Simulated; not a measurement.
Bicrystals of relaxed bulk Al (Fm-3m, 16.50 Å³/atom, gap on the mesh 0.00 eV): one grain is mirrored in the boundary plane and shifted (fractions of the plane's cell), where said the two species change places in it, close atoms are joined, tilt boundaries are opened by 0.15 Å, then atoms and the cell's height are relaxed. Energies are the mean of the cell's two boundaries over the bulk on a matched mesh; other shifts may lie lower.

Method: DFT PBE, scalar-relativistic, plane waves, PAW.

Cutoff 420 eV, Gaussian smearing of 0.10 eV, energies at zero smearing, symmetry of each start kept, no spin polarisation.

| start | atoms | k mesh | boundary energy (mJ/m²) | excess width (Å) | gap on the mesh (eV) |
| --- | --- | --- | --- | --- | --- |
| Σ11 (311), mirror on a plane, shift [0, 0] | 22 | 12×12×2 | 194 | 0.11 | 0 |
| Σ11 (311), mirror on the next plane, shift [0, 0] | 21 | 12×12×2 | 601 | 0.67 | 0 |

Small energy differences in metals hang on the k mesh (about 10 mJ/m² or 1 to 2 meV/atom on the mesh of the relaxation).

Cost: 2 runs of about 27 core-minutes in all, on Arm Neoverse V2 (shared hosts).